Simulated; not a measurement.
# CrPdO2 (C2/m): equation of state

One table from this session's results is given with a row withheld; the runs are named, their logs left out.

Computed with an electronic-structure code (DFT PBE, scalar-relativistic, plane waves, PAW, unless a step's input says otherwise).

### The structure to begin with

The structure is monoclinic, space group C2/m (No. 12). The conventional cell has a = 5.001 Å, b = 2.975 Å, c = 6.316 Å, α = 90.00°, β = 104.77°, γ = 90.00°. Around Cr (site symmetry 2/m) lie 6 O at 1.98 Å. Pd (site symmetry 2/m) is surrounded by 2 O at 2.03 Å. Around O (site symmetry m) lie 3 Cr at 1.98 Å and 1 Pd at 2.03 Å.

Cell or atoms stand a little off a more symmetric structure (R-3m at a tolerance of 0.3 Å), so results at this geometry aren't those of that ideal crystal.

Structure file:

```xyz
8
Lattice="-4.3309 -2.5004 0.0239 1.4877 -2.5768 0.0000 1.4194 0.8195 6.0997" Properties=species:S:1:pos:R:3 pbc="T T T"
Cr   -0.0364   -0.0210    9.1614
Pd    0.0000    0.0000    0.0000
O    -0.0786   -0.0454   16.2941
O     0.0058    0.0034    2.0287
Cr   -1.4580   -2.5596    9.1734
Pd   -1.4216   -2.5386    0.0119
O    -1.5002   -2.5840   16.3060
O    -1.4158   -2.5352    2.0407
```

An earlier run at PBE left this cell at 11.360 Å³/atom and 0.01 GPa (8×12×6 mesh). The large moments point both ways and cancel.

Volume factors to run: 0.980, 1.020, 0.960, 1.040.

Set-up of the first run:

File input.yaml:

```yaml
crystal:
  lattice:
    - [-4.301788967, -2.4836390181, 0.0237058644]
    - [1.4777151975, -2.5594778012, 0.0]
    - [1.4098286168, 0.8139649314, 6.0587264296]
  atoms:
    - { symbol: Cr, position: [0.5, 0.0, 1.5], spin: 2.45 }
    - { symbol: Pd, position: [0.0, 0.0, 0.0], spin: -0.05 }
    - { symbol: O, position: [0.8924748444, 0.0, 2.6678208052] }
    - { symbol: O, position: [0.1075251556, 0.0, 0.3321791948] }
    - { symbol: Cr, position: [1.0, 0.5, 1.5], spin: -2.45 }
    - { symbol: Pd, position: [0.5, 0.5, 0.0], spin: 0.05 }
    - { symbol: O, position: [1.3924748561, 0.5, 2.6678208019] }
    - { symbol: O, position: [0.6075251439, 0.5, 0.3321791981] }
basis:
  ecutwfc: 420
  ecutrho_ratio: 4
kpoints:
  mp_grid: { grid: [8, 12, 6] }
hamiltonian:
  xc: pbe
scf:
  occupations: { method: gaussian, width: 0.05 }
output:
  forces: true
  stress: true
  eigenvalues: true
  populations: true
magnetization:
  spin_polarized: true
relax:
  f_tol: 0.01
  max_steps: 40
  cell: { stress_tol: 0.1, fix: [volume] }
```

Launch:

```console
$ dft run input.yaml --threads 4 --pin off --max-ram 10240MiB --backend cpu --events-out ev --progress --plain --runs-dir out
```

Among the steps run: Volume × 0.980; Scaling the volume by 1.020; Scaling the volume by 0.960; Volume × 1.040.

One table of the session follows, with a row left open; its other results are not shown here.

It belongs to the step «The fit». 

```
volume (Å³/atom)  energy (meV/atom)  pressure (GPa)  moment of atom 1 (μB)
          10.905               9.49            6.90                   2.17
          11.132                  ?               ?                      ?
          11.360               0.00            0.01                   2.23
          11.587               2.13           -2.99                   2.26
          11.814               8.28           -5.70                   2.28
```

Estimate the missing values for volume (Å³/atom) = 11.132.

Worked estimate for «energy (meV/atom)». A straight line through the neighbours (10.905, 9.49) and (11.360, 0.00) gives 9.49 + (0.00 − 9.49) × (11.132 − 10.905) / (11.360 − 10.905) = 4.76; a parabola fitted to 3 rows on both sides gives 2.46.

**Answer.** energy (meV/atom): 2.31; pressure (GPa): 3.30; moment of atom 1 (μB): 2.20. In «energy (meV/atom)» the line misses by +2.45 and the parabola by +0.15.

Limits of these values: Warnings in the runs' records: anti translation declined, stability check not made.

Timing: 5 of the runs behind this (inputs of 8 atoms) needed 2.4 to 2.8 min of wall time each (median 2.7 min), on 4 threads of Arm Neoverse V1. The hosts were shared with other jobs. The program was a development build.
